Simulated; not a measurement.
**LiNbO2: input and output of an SCF run**

The cell (8 atoms) is LiNbO2 in the coordinates of a database entry, unrelaxed (space group P6_3/mmc). Forces or pressure are large there, so the entry is far from the computed equilibrium and may be faulty or of a sample under other conditions. Source: COD entry 1008671, which need not be the ambient phase.

These are results of DFT, PBE, PAW, plane waves, scalar-relativistic, not measurements.

Input:

```yaml
crystal:
  lattice:
    - [2.92099991, 0.0, 0.0]
    - [-1.46049996, 2.52966013, 0.0]
    - [0.0, 0.0, 10.459]
  atoms:
    - { symbol: Li, position: [0.0, 0.0, 0.0] }
    - { symbol: Li, position: [0.0, 0.0, 0.5] }
    - { symbol: Nb, position: [0.33333333, 0.66666667, 0.75], spin: 1.4 }
    - { symbol: Nb, position: [0.66666667, 0.33333333, 0.25], spin: -1.4 }
    - { symbol: O, position: [0.33333333, 0.66666667, 0.1285] }
    - { symbol: O, position: [0.66666667, 0.33333333, 0.6285] }
    - { symbol: O, position: [0.33333333, 0.66666667, 0.3715] }
    - { symbol: O, position: [0.66666667, 0.33333333, 0.8715] }
magnetization:
  spin_polarized: true
hamiltonian:
  xc: pbe
  pseudopotentials: { kind: paw }
basis:
  ecutwfc: 420
kpoints:
  mp_grid: { grid: [8, 8, 2] }
scf:
  occupations: { method: fermi_dirac, width: 0.05 }
  lower_state_search: "off"
output:
  forces: true
  stress: true
```

What the program printed (shortened):

```
Pseudopotentials: kind: paw
Pseudopotential: Li, paw, valence charge 3, recommended cutoff 420 eV (normal), Li.paw
Pseudopotential: Nb, paw, valence charge 13, recommended cutoff 420 eV (normal), Nb.paw
Pseudopotential: O, paw, valence charge 6, recommended cutoff 420 eV (normal), O.paw
Functional definition: PBE
Crystal: 8 atoms, lattice volume = 77.283 Å³
Basis set: ecut = 420 eV, 1499 PW (Γ), exchange–correlation on 40×40×144 points (8 copies of the dense FFT grid, shifted against one another)
Bands: 38, of which v1, the nominal top of the filled ones, is band 28 counted from 1 (27 counted from 0)
Symmetry: 12 space group operations
Space group: P-6m2 (ITA 187), of the structure as read, at distance tolerance 4.3e-5 Å
Magnetic group: BNS 194.267 (UNI 1497), of the structure as read, at distance tolerance 4.3e-5 Å
k-points: 20 of 128 (time reversal used)
Non-local potential: Li, projectors of the file, l = 0: 3, l = 1: 2, l = 2: 1
Non-local potential: Nb, projectors of the file, l = 0: 3, l = 1: 2, l = 2: 2, l = 3: 1
Non-local potential: O, projectors of the file, l = 0: 2, l = 1: 2, l = 2: 1
Initial density: superposition of atomic densities (chi_scale 0.1, normalization cell, long waves kept (reshape's long-wave potential 0.12 eV rms))
Starting moments: Σ|m| = 2.8 μB on 2 of 8 sites
Starting magnetic order: antiferromagnet; an inversion exchanges its spin sublattices: spin-degenerate at every k-point
Initial wavefunctions: pseudopotential atomic-orbital guess
Functional: x = pbe(κ = 0.804, μ = 0.2195149727645171), c = pbe(β = 0.06672455060314922)
iter 1 solved again at ethr=2.81e-3 eV; its pass at ethr=3.10e-3 eV (dr2=1.57e0 eV) is discarded
SCF iter   1: F=—  HF=-11792.190757 eV  |F-HF|=—  |Δ(HF+E_count)|=         —  Δρ=5.17e-2 (↑5.17e-2 ↓5.17e-2)  dr2=1.58e0  dr2_m=1.41e0  M=-0.000 μB ∫|m|=0.435 μB  β_m=0.30  ethr=2.81e-3  ⟨swp⟩=1.0  Hψ=8565  notcnv=0
preconditioner: auto → Resta (q_TF=auto, 2.586 Å⁻¹)  ε∞=5.3  [insulator: Δε(μ)=1.037 eV  Ē_g=12.228 eV  σ=0.050 eV  W_gap=1.00  n_scr=26 (ndim 8)  ℏωp=25.3 eV  f_vac=0.000  D(μ)=0.00/eV (n_scr^D=0)  ε∞_Penn≈5.3]
spin=Collinear: Resta preconditioning applied to the charge; magnetization (m = ρ↑ − ρ↓) channel mixes plain (no charge-response kernel on spin).
SCF iter   2: F=—  HF=-11792.457060 eV  |F-HF|=—  |Δ(HF+E_count)|=   2.66e-1  Δρ=3.74e-2 (↑3.74e-2 ↓3.74e-2)  dr2=8.72e-1  dr2_m=7.24e-1  M=0.000 μB ∫|m|=0.336 μB  β_m=0.30  ethr=2.81e-3  ⟨swp⟩=1.8  Hψ=1588  notcnv=0
SCF iter   3: F=—  HF=-11792.619011 eV  |F-HF|=—  |Δ(HF+E_count)|=   1.62e-1  Δρ=2.31e-2 (↑2.31e-2 ↓2.31e-2)  dr2=2.83e-2  dr2_m=3.70e-1  M=0.000 μB ∫|m|=0.257 μB  β_m=0.30  ethr=1.56e-3  ⟨swp⟩=2.8  Hψ=3116  notcnv=0  defer=56
SCF iter   4: F=—  HF=-11792.698811 eV  |F-HF|=—  |Δ(HF+E_count)|=   7.98e-2  Δρ=1.66e-2 (↑1.66e-2 ↓1.66e-2)  dr2=7.21e-3  dr2_m=1.91e-1  M=0.000 μB ∫|m|=0.201 μB  β_m=0.30  ethr=5.05e-5  ⟨swp⟩=2.9  Hψ=2684  notcnv=0  defer=64
SCF iter   5: F=—  HF=-11792.741213 eV  |F-HF|=—  |Δ(HF+E_count)|=   4.24e-2  Δρ=1.19e-2 (↑1.19e-2 ↓1.19e-2)  dr2=1.58e-3  dr2_m=9.94e-2  M=-0.000 μB ∫|m|=0.158 μB  β_m=0.30  ethr=1.29e-5  ⟨swp⟩=2.0  Hψ=2556  notcnv=0  defer=64
SCF iter   6: F=—  HF=-11792.762965 eV  |F-HF|=—  |Δ(HF+E_count)|=   2.18e-2  Δρ=8.58e-3 (↑8.58e-3 ↓8.58e-3)  dr2=3.45e-4  dr2_m=5.20e-2  M=-0.000 μB ∫|m|=0.123 μB  β_m=0.30  ethr=2.82e-6  ⟨swp⟩=2.0  Hψ=2358  notcnv=0  defer=64
SCF iter   7: F=—  HF=-11792.774089 eV  |F-HF|=—  |Δ(HF+E_count)|=   1.11e-2  Δρ=6.22e-3 (↑6.22e-3 ↓6.22e-3)  dr2=9.64e-6  dr2_m=2.74e-2  M=-0.000 μB ∫|m|=0.097 μB  β_m=0.30  ethr=6.17e-7  ⟨swp⟩=2.0  Hψ=2554  notcnv=0  defer=64
Mixer restart at iter 7: flushing history
spin-set hold released at iteration 7 (site moments contracting): the magnetisation degrees of freedom join the quasi-Newton model from the next iteration; the mixer history was flushed
SCF iter   8: F=—  HF=-11792.779989 eV  |F-HF|=—  |Δ(HF+E_count)|=   5.90e-3  Δρ=4.53e-3 (↑4.53e-3 ↓4.53e-3)  dr2=6.08e-6  dr2_m=1.46e-2  M=0.000 μB ∫|m|=0.076 μB  β_m=0.65  ethr=1.72e-8  ⟨swp⟩=3.0  Hψ=2920  notcnv=0  defer=66
SCF iter   9: F=—  HF=-11792.787002 eV  |F-HF|=—  |Δ(HF+E_count)|=   7.01e-3  Δρ=4.04e-4 (↑4.04e-4 ↓4.04e-4)  dr2=3.48e-7  dr2_m=1.16e-4  M=-0.000 μB ∫|m|=0.013 μB  β_m=0.82  ethr=1.08e-8  ⟨swp⟩=3.4  Hψ=3790  notcnv=0  defer=66
SCF iter  10: F=—  HF=-11792.787076 eV  |F-HF|=—  |Δ(HF+E_count)|=   7.40e-5  Δρ=1.17e-4 (↑1.17e-4 ↓1.17e-4)  dr2=1.10e-7  dr2_m=9.72e-6  M=0.000 μB ∫|m|=0.004 μB  β_m=0.91  ethr=6.22e-10  ⟨swp⟩=3.0  Hψ=3292  notcnv=0  defer=70
SCF iter  11: F=—  HF=-11792.787079 eV  |F-HF|=—  |Δ(HF+E_count)|=   3.76e-6  Δρ=1.18e-5 (↑1.18e-5 ↓1.18e-5)  dr2=2.63e-7  dr2_m=2.53e-8  M=0.000 μB ∫|m|=0.000 μB  β_m=0.83  ethr=1.79e-10  ⟨swp⟩=5.0  Hψ=5306  notcnv=0
iter 12 did not close the SCF: its close was put off for a magnetic moment that had not settled (scf_convergence_deferred on its scf_iter line)
SCF iter  12: F=-11792.787079 eV  HF=-11792.787079 eV  |F-HF|=1.82e-8  |Δ(HF+E_count)|=   2.18e-8  Δρ=5.07e-6 (↑5.07e-6 ↓5.06e-6)  dr2=3.67e-8  dr2_m=8.49e-9  M=0.000 μB ∫|m|=0.000 μB  β_m=0.82  ethr=1.79e-10  ⟨swp⟩=2.0  Hψ=4830  notcnv=0
iter 13 did not close the SCF: its close was put off for a magnetic moment that had not settled (scf_convergence_deferred on its scf_iter line)
SCF iter  13: F=-11792.787079 eV  HF=-11792.787079 eV  |F-HF|=5.91e-10  |Δ(HF+E_count)|=   1.02e-8  Δρ=1.27e-6 (↑1.27e-6 ↓1.27e-6)  dr2=1.90e-9  dr2_m=6.06e-10  M=0.000 μB ∫|m|=0.000 μB  β_m=0.91  ethr=6.55e-11  ⟨swp⟩=2.0  Hψ=4163  notcnv=0
SCF iter  14: F=-11792.787079 eV  HF=-11792.787079 eV  |F-HF|=1.09e-11  |Δ(HF+E_count)|=  9.59e-10  Δρ=1.68e-7 (↑1.68e-7 ↓1.68e-7)  dr2=2.68e-11  dr2_m=1.37e-11  M=0.000 μB ∫|m|=0.000 μB  ethr=3.40e-12  ⟨swp⟩=1.0  Hψ=4026  notcnv=0
WARN: the starting moments were not kept: the SCF closed with an absolute magnetisation of 5.1e-6 μB, where they sum to 2.8 μB in size (2 sites). That is at most 0.1 of that sum. Measured as dr2_m measures the in/out step, that magnetisation stands 2.8e-12 eV from none, at or under the dr2_threshold of 1.0e-7 eV: it is no larger than a step whose dr2_m would equal this threshold. The system may hold no moment; this SCF shows only that its start led to no more than that. [...]
SCF 1 converged in 14 iterations: F = -11792.787079 eV  dr2 = 2.68e-11
  greatest PAW one-centre occupation: 1.000 electrons in one spin orbital (limit 2), on the Li atom at site 1 (counted from 0), in its partial waves of l = 0
SCF converged after 14 iterations
Magnetization: 0.0000 μB (28.0000 up, 28.0000 down)
Absolute magnetization: 0.0000 μB (∫|ρ↑−ρ↓|, with the PAW one-centre terms)
Spin contamination: 0.0000 ħ² per cell (⟨S²⟩ above its minimum at these occupations)
Per-site moments (μB) at R_I (Å): [(2.7853e-12, 0.8895), (2.7851e-12, 0.8895), (1.5501e-7, 0.8710), (-1.5472e-7, 0.8710), (2.0647e-7, 0.8710), (-2.0667e-7, 0.8710), (2.0647e-7, 0.8710), (-2.0667e-7, 0.8710)]
Free energy (F): -11792.787079 eV
Harris-Foulkes:  -11792.787079 eV  (|F-HF|=1.09e-11)
Internal energy: -11792.787079 eV  (E = F + TS)
E sigma→0 (E₀):  -11792.787079 eV
Fermi energy:    14.541715 eV
--- Per-component energies (eV) ---
  E_band       = -336.618894
  E_kinetic    = 1546.618309
  E_local      = -3398.307385  (includes V_loc(G=0)·N_el)
  E_nonlocal   = 361.356534
  E_hartree    = 1187.031560
  E_xc         = -673.551424
  E_vxc        = -838.194519  (∫ρ·V_xc dr)
  E_paw        = -6820.481948  (= ΣΔE_a)
  E_vpaw       = -382.164838  (= ΣTr[D̂ρ^β])
  E_aug_tail   = 0.009937  (compensation charges beyond the density's cutoff)
  E_ewald      = -3995.462663
  E_smearing   = -0.000000  (= −TS)
  E_closure    = 0.000000  (closes the sum)
  Σ components = -11792.787079   (vs F -11792.787079, Δ=0.00e0)
--- Forces (eV/Å), atoms counted from 1 ---
  atom   1  Li    -0.00000000     0.00000000    -0.00000001
  atom   2  Li     0.00000000     0.00000000     0.00000001
  atom   3  Nb     0.00000000    -0.00000000     0.00000000
  atom   4  Nb    -0.00000000    -0.00000000    -0.00000000
  atom   5  O     -0.00000000     0.00000000    -1.31497582
  atom   6  O     -0.00000000     0.00000000    -1.31497579
  atom   7  O      0.00000000     0.00000000     1.31497582
  atom   8  O      0.00000000    -0.00000000     1.31497579
  max |Σ_I F_I| component: 1.48e-16 eV/Å
--- Stress (GPa, compression-positive) ---
        4.185055      -0.000000       0.000000
        0.000000       4.185055      -0.000000
        0.000000      -0.000000      11.511961
  P = ⅓ Tr σ = 6.6274 GPa (66.274 kbar)
```

The log names the space group P-6m2, not the crystal's P6_3/mmc, as the starting moments make like atoms unequal.

Gaps of semilocal functionals run low against measured ones. The program warns that the starting moments weren't kept.

The run took 8.4 s on 2 threads of Arm Neoverse V2, on a shared host, peak memory 0.36 GiB.
